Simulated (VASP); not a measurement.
# K2Te (Fm-3m) in VASP: further runs

The runs below take K2Te through single point, relaxation of cell and atoms, with PBE+D3(BJ).

All numbers are computed with VASP 6.6.1; they aren't measurements. Logs are shortened: lines on timing, memory, paths and dates and some standing lists are left out, and cuts for length are marked.

## (1) The crystal as given

The structure is cubic, space group Fm-3m (No. 225). The conventional cell has a = 8.077 Å, b = 8.077 Å, c = 8.077 Å, α = 90.00°, β = 90.00°, γ = 90.00°. K (site symmetry -43m) is surrounded by 4 Te at 3.50 Å. Around Te (site symmetry m-3m) lie 8 K at 3.50 Å.

The cell comes from a database or a generator and needn't be the stable form of this composition.

## (2) Single point, PBE+D3(BJ)

The input, INCAR:

```
PREC = Accurate
ENCUT = 520
EDIFF = 1E-7
ISMEAR = 0
SIGMA = 0.02
LREAL = F
LASPH = T
NELM = 100
ALGO = Normal
ISIF = 2
LWAVE = F
LCHARG = F
GGA = PE
IVDW = 12
NBANDS = 19
```

The input, KPOINTS:

```
regular mesh
0
Gamma
  6 6 6
```

The input, POSCAR:

```
K2Te
1.0
    0.0000000000      4.0384586496      4.0384586496
    4.0384586496      0.0000000000      4.0384586496
    4.0384586496      4.0384586496      0.0000000000
K Te
2 1
Direct
    0.7500000000      0.7500000000      0.7500000000
    0.2500000000      0.2500000000      0.2500000000
    0.0000000000      0.0000000000      0.0000000000
```

Potentials or basis: VASP PAW PBE potentials, release 64 (K_sv, Te).

The run is started by

```bash
$ cat potpaw_PBE.64/K_sv/POTCAR potpaw_PBE.64/Te/POTCAR > POTCAR
$ mpirun -np 1 vasp_std > vasp.out
```

OUTCAR:

```text
PREC = Accurate
   ENCUT = 520
   EDIFF = 1E-7
   ISMEAR = 0
   LREAL = F
   LASPH = T
   NELM = 100
   ISIF = 2
   GGA = PE
   IVDW = 12
 IVDW          = 12

 ion  position               nearest neighbor table
   1  0.750  0.750  0.750-   3 3.50   3 3.50   3 3.50   3 3.50
   2  0.250  0.250  0.250-   3 3.50   3 3.50   3 3.50   3 3.50
   3  0.000  0.000  0.000-   1 3.50   2 3.50   1 3.50   1 3.50   1 3.50   2 3.50   2 3.50   2 3.50

  LATTYP: Found a face centered cubic cell.
 ALAT       =     8.0769172992

  Lattice vectors:

 A1 = (   0.0000000000,   4.0384586496,   4.0384586496)
 A2 = (   4.0384586496,   0.0000000000,   4.0384586496)
 A3 = (   4.0384586496,   4.0384586496,   0.0000000000)

Analysis of symmetry for initial positions (statically):
=====================================================================
 Subroutine PRICEL returns:
 Original cell was already a primitive cell.

 Routine SETGRP: Setting up the symmetry group for a
 face centered cubic supercell.

 Subroutine GETGRP returns: Found 48 space group operations
 (whereof 48 operations were pure point group operations)
 out of a pool of 48 trial point group operations.

The static configuration has the point symmetry O_h .

Analysis of symmetry for dynamics (positions and initial velocities):
=====================================================================
 Subroutine PRICEL returns:
 Original cell was already a primitive cell.

 Routine SETGRP: Setting up the symmetry group for a
 face centered cubic supercell.

 Subroutine GETGRP returns: Found 48 space group operations
 (whereof 48 operations were pure point group operations)
 out of a pool of 48 trial point group operations.

The dynamic configuration has the point symmetry O_h .

 Subroutine INISYM returns: Found 48 space group operations
 (whereof 48 operations are pure point group operations),
 and found     1 'primitive' translations

----------------------------------------------------------------------------------------

                                     Primitive cell

  volume of cell :     131.7276

  direct lattice vectors                    reciprocal lattice vectors
     0.000000000  4.038458650  4.038458650    -0.123809612  0.123809612  0.123809612
     4.038458650  0.000000000  4.038458650     0.123809612 -0.123809612  0.123809612
     4.038458650  4.038458650  0.000000000     0.123809612  0.123809612 -0.123809612

  length of vectors
     5.711242993  5.711242993  5.711242993     0.214444539  0.214444539  0.214444539

  position of ions in fractional coordinates (direct lattice)
     0.750000000  0.750000000  0.750000000
     0.250000000  0.250000000  0.250000000
     0.000000000  0.000000000  0.000000000

  ion indices of the primitive-cell ions
   primitive index   ion index
                 1           1
                 2           2
                 3           3

----------------------------------------------------------------------------------------

 KPOINTS: regular mesh

Automatic generation of k-mesh.
 Grid dimensions read from file:
 generate k-points for:    6    6    6

 Generating k-lattice:

  Cartesian coordinates                     Fractional coordinates (reciprocal lattice)
    -0.020634935  0.020634935  0.020634935     0.166666667  0.000000000  0.000000000
     0.020634935 -0.020634935  0.020634935     0.000000000  0.166666667  0.000000000
     0.020634935  0.020634935 -0.020634935     0.000000000  0.000000000  0.166666667

  Length of vectors
     0.035740757  0.035740757  0.035740757

  Shift w.r.t. Gamma in fractional coordinates (k-lattice)
     0.000000000  0.000000000  0.000000000

 Subroutine IBZKPT returns following result:
 ===========================================

 Found     16 irreducible k-points:

 Following reciprocal coordinates:
            Coordinates               Weight
  0.000000  0.000000  0.000000      1.000000
  0.166667  0.000000  0.000000      8.000000
  0.333333  0.000000  0.000000      8.000000
  0.500000  0.000000  0.000000      4.000000
  0.166667  0.166667  0.000000      6.000000
  0.333333  0.166667  0.000000     24.000000
[... 8 lines left out ...]
 -0.333333  0.333333  0.166667     24.000000
 -0.333333  0.500000  0.166667     12.000000
   k-points           NKPTS =     16   k-points in BZ     NKDIM =     16   number of bands    NBANDS=     19
   number of dos      NEDOS =    301   number of ions     NIONS =      3
   total plane-waves  NPLWV =  74088
   dimension x,y,z NGX =    42 NGY =   42 NGZ =   42
   dimension x,y,z NGXF=    84 NGYF=   84 NGZF=   84
   ions per type =               2   1
   NGX,Y,Z   is equivalent  to a cutoff of  12.23, 12.23, 12.23 a.u.
   NGXF,Y,Z  is equivalent  to a cutoff of  24.45, 24.45, 24.45 a.u.
 SYSTEM =  unknown system
   PREC   = accura    normal or accurate (medium, high low for compatibility)
   ISTART =      0    job   : 0-new  1-cont  2-samecut
   ICHARG =      2    charge: 1-file 2-atom 10-const
   ISPIN  =      1    spin polarized calculation?
   LNONCOLLINEAR =      F non collinear calculations
   LSORBIT =      F    spin-orbit coupling
   LASPH  =      T    aspherical Exc in radial PAW
   ENCUT  =  520.0 eV  38.22 Ry    6.18 a.u.  10.62 10.62 10.62*2*pi/ulx,y,z
   NELM   =    100;   NELMIN=  2; NELMDL= -5     # of ELM steps
   EDIFF  = 0.1E-06   stopping-criterion for ELM
   LREAL  =      F    real-space projection
   EDIFFG = 0.1E-05   stopping-criterion for IOM
   NSW    =      0    number of steps for IOM
   IBRION =     -1    ionic relax: 0-MD 1-quasi-New 2-CG
   NFREE  =      0    steps in history (QN), initial steepest desc. (CG)
   ISIF   =      2    stress and relaxation
   ISYM   =      2    0-nonsym 1-usesym 2-fastsym
   POTIM  = 0.5000    time-step for ionic-motion
   TEBEG  =    0.0;   TEEND  =   0.0 temperature during run
   PSTRESS=    0.0 pullay stress
   NELECT =      24.0000    total number of electrons
   NUPDOWN=      -1.0000    fix difference up-down
   EMIN   =  10.00;   EMAX   =-10.00  energy-range for DOS
   EFERMI =   0.00;   METHOD = LEGACY
   ISMEAR =     0;   SIGMA  =   0.02  broadening in eV -4-tet -1-fermi 0-gaus
   EFERMI_NEDOS =   21; number of points for ismear=-14 and -15
   IALGO  =     38    algorithm
   IMIX   =      4    mixing-type and parameters
     AMIX     =   0.40;   BMIX     =  1.00
     AMIX_MAG =   1.60;   BMIX_MAG =  1.00
  volume/ion in A,a.u.               =      43.91       296.31
  Fermi-wavevector in a.u.,A,eV,Ry     =   0.928082  1.753820 11.719186  0.861336
  Thomas-Fermi vector in A             =   2.054220
   LORBIT       =      0    0 simple, 1 ext, 2 COOP (PROOUT), +10 PAW based schemes
   GGA     = PE    functional components
   LHFCALC =     F    Hartree Fock is set to
   AEXX    =    0.0000 exact exchange contribution
   IVDW    =    12    specifies the selected vdW correction
   LEPSILON=     F    determine dielectric tensor
   LRPA    =     F    only Hartree local field effects (RPA)
 non-spin polarized calculation
 Gauss-broadening in eV      SIGMA  =   0.02
  energy-cutoff  :      520.00
  volume of cell :      131.73
 maximum number of plane-waves:      3582
   NGX = 21   NGY = 21   NGZ = 21

 number of electron      23.9999998 magnetization

 Free energy of the ion-electron system (eV)
  ---------------------------------------------------
  ext. energy  EPLUGINS =         0.00000000
  ---------------------------------------------------
  free energy    TOTEN  =        -8.31431446 eV

  energy without entropy =       -8.31431446  energy(sigma->0) =       -8.31431446

 E-fermi :   0.0317     XC(G=0):  -6.9491

 val. band max:       -0.0616028007   @ k =  -0.3333   0.3333   0.0000
 cond. band min:       2.2093743293   @ k =   0.0000   0.0000   0.0000
 fundamental gap:      2.2709771300
 Fermi energy:         0.0317074100

 k-point     1 :       0.0000    0.0000    0.0000
  band No.  band energies     occupation
      1     -29.5414      2.00000
      2     -29.5117      2.00000
      3     -13.0978      2.00000
      4     -13.0978      2.00000
      5     -13.0978      2.00000
      6     -12.9813      2.00000
[... 11 lines left out ...]
     18       6.5747      0.00000
     19       7.0668      0.00000

 k-point     2 :       0.1667    0.0000    0.0000
  band No.  band energies     occupation
      1     -29.5393      2.00000
      2     -29.5136      2.00000
      3     -13.0945      2.00000
      4     -13.0909      2.00000
      5     -13.0909      2.00000
      6     -12.9979      2.00000
[... 11 lines left out ...]
     18       6.5269      0.00000
     19       6.5269      0.00000

 k-point     3 :       0.3333    0.0000    0.0000
  band No.  band energies     occupation
      1     -29.5337      2.00000
      2     -29.5189      2.00000
      3     -13.0867      2.00000
      4     -13.0712      2.00000
      5     -13.0712      2.00000
      6     -13.0315      2.00000
[... 11 lines left out ...]
     18       6.5137      0.00000
     19       6.5137      0.00000

 k-point     4 :       0.5000    0.0000    0.0000
  band No.  band energies     occupation
      1     -29.5262      2.00000
      2     -29.5262      2.00000
      3     -13.0812      2.00000
      4     -13.0497      2.00000
      5     -13.0460      2.00000
      6     -13.0460      2.00000
[... 231 lines left out ...]
     18       6.5614      0.00000
     19       7.1195      0.00000

 k-point    15 :      -0.3333    0.3333    0.1667
  band No.  band energies     occupation
      1     -29.5261      2.00000
      2     -29.5261      2.00000
      3     -13.1578      2.00000
      4     -13.1255      2.00000
      5     -13.0471      2.00000
      6     -13.0464      2.00000
[... 11 lines left out ...]
     18       6.5383      0.00000
     19       7.3068      0.00000

 k-point    16 :      -0.3333    0.5000    0.1667
  band No.  band energies     occupation
      1     -29.5286      2.00000
      2     -29.5236      2.00000
      3     -13.1766      2.00000
      4     -13.1351      2.00000
      5     -13.0869      2.00000
      6     -13.0048      2.00000
[... 11 lines left out ...]
     18       6.6636      0.00000
     19       7.2408      0.00000

------------------------ aborting loop because EDIFF is reached ----------------------------------------

 Edisp (eV)   -0.65191

 E8    (eV) :    -0.3239

  FORCE on cell =-STRESS in cart. coord.  units (eV):
  Direction    XX          YY          ZZ          XY          YZ          ZX
  --------------------------------------------------------------------------------------
  -------------------------------------------------------------------------------------
  Total       0.04105     0.04105     0.04105     0.00000    -0.00000     0.00000
  in kB       0.49930     0.49930     0.49930     0.00000    -0.00000     0.00000
  external pressure =        0.50 kB  Pullay stress =        0.00 kB

 VOLUME and BASIS-vectors are now :
 -----------------------------------------------------------------------------
  energy-cutoff  :      520.00
  volume of cell :      131.73
      direct lattice vectors                 reciprocal lattice vectors
     0.000000000  4.038458650  4.038458650    -0.123809612  0.123809612  0.123809612
     4.038458650  0.000000000  4.038458650     0.123809612 -0.123809612  0.123809612
     4.038458650  4.038458650  0.000000000     0.123809612  0.123809612 -0.123809612

 POSITION                                       TOTAL-FORCE (eV/Angst)
 -----------------------------------------------------------------------------------
      6.05769      6.05769      6.05769         0.000000     -0.000000      0.000000
      2.01923      2.01923      2.01923        -0.000000      0.000000     -0.000000
      0.00000      0.00000      0.00000        -0.000000     -0.000000     -0.000000
 -----------------------------------------------------------------------------------
    total drift:                               -0.000000     -0.000000     -0.000000

  FREE ENERGIE OF THE ION-ELECTRON SYSTEM (eV)
  ---------------------------------------------------
  free  energy   TOTEN  =        -8.9662215776 eV

  energy  without entropy=       -8.9662215776  energy(sigma->0) =       -8.96622158
```

It took 66 s on 1 thread of Intel Xeon Platinum 8259CL at 2.50GHz (Skylake/Cascade Lake), shared host; peak memory 0.27 GiB.

Results:

* Free energy: -8.9662 eV
* Pressure: 0.0 GPa
* Band gap on the k mesh: 2.27 eV, indirect (least direct gap 2.34 eV)
* Dispersion energy per atom: -0.217 eV

Caveat: spin-orbit coupling is left out, which moves the levels of the heavy elements.

## (3) Relaxation of cell and atoms, PBE+D3(BJ)

This run uses another cell than the first one, of 45.65 Å³/atom, 1.040 times its volume.

The input, INCAR:

```
PREC = Accurate ; ENCUT = 600
EDIFF = 1E-7 ; ISMEAR = 0
SIGMA = 0.02 ; LREAL = F
LASPH = T ; NELM = 100
ALGO = Fast ; ISIF = 3
LWAVE = F ; LCHARG = F
GGA = PE ; IVDW = 12
IBRION = 2 ; NSW = 70
EDIFFG = -0.02
```

The input, KPOINTS:

```
Automatic mesh
0
Gamma
  6 6 6
```

The input, POSCAR:

```
K2Te
1.0
    0.0000000000      4.0911879500      4.0911879500
    4.0911879500      0.0000000000      4.0911879500
    4.0911879500      4.0911879500      0.0000000000
K Te
2 1
Direct
    0.7500000000      0.7500000000      0.7500000000
    0.2500000000      0.2500000000      0.2500000000
    0.0000000000      0.0000000000      0.0000000000
```

Potentials or basis: VASP PAW PBE potentials, release 64 (K_sv, Te).

The run is started by

```bash
$ cat potpaw_PBE.64/K_sv/POTCAR potpaw_PBE.64/Te/POTCAR > POTCAR
$ mpirun -np 1 vasp_std > vasp.out
```

Run time: 4.7 min. Hardware: 1 thread of Intel Xeon Platinum 8259CL at 2.50GHz (Skylake/Cascade Lake), shared host; peak memory 0.35 GiB.

The run converged. Its results:

```
Free energy                            : -8.9667 eV
Relaxed volume                         : 44.12 Å³/atom
Relaxed cell                           : a = 5.720 Å, b = 5.720 Å, c = 5.720 Å, α = 60.00°, β = 60.00°, γ = 60.00°
Space group after relaxing (to 0.05 Å) : Fm-3m (No. 225)
Energy gained by relaxing              : 2.4 meV/atom
Ionic steps                            : 3
Pressure after relaxing                : 0.0 GPa
Band gap on the k mesh                 : 2.26 eV, indirect (least direct gap 2.32 eV)
Dispersion energy per atom             : -0.216 eV
```

Step by step:
```tsv
step	energy change (eV)	largest force (eV/Å)	pressure (GPa)	volume (Å³)
1	0.0000	0.0000	-0.48	136.96
2	-0.0058	0.0000	-0.22	134.29
3	-0.0072	0.0000	-0.01	132.36
```

Final structure:
```cif
data_structure
_symmetry_space_group_name_H-M 'P 1'
_symmetry_Int_Tables_number 1
_cell_length_a 5.7204
_cell_length_b 5.7204
_cell_length_c 5.7204
_cell_angle_alpha 60.000
_cell_angle_beta 60.000
_cell_angle_gamma 60.000
_cell_volume 132.36
loop_
_atom_site_label
_atom_site_type_symbol
_atom_site_fract_x
_atom_site_fract_y
_atom_site_fract_z
_atom_site_occupancy
K1 K 0.75000 0.75000 0.75000 1
K2 K 0.25000 0.25000 0.25000 1
Te1 Te 0.00000 0.00000 0.00000 1
```

Levels at points of the mesh, in eV from the valence-band top:
| k point | band 10 | band 11 | band 12 | band 13 | band 14 | band 15 |
| --- | --- | --- | --- | --- | --- | --- |
| (0.00, 0.00, 0.00) | -0.06 | -0.06 | -0.06 | 2.26 | 5.00 | 5.00 |
| (0.50, 0.00, 0.00) | -0.73 | 0.00 | 0.00 | 4.08 | 4.71 | 5.04 |
| (0.50, 0.50, 0.00) | -0.80 | -0.02 | -0.02 | 3.15 | 4.36 | 6.06 |

Caveat: spin-orbit coupling is left out, which moves the levels of the heavy elements. A k mesh can miss the band edges.
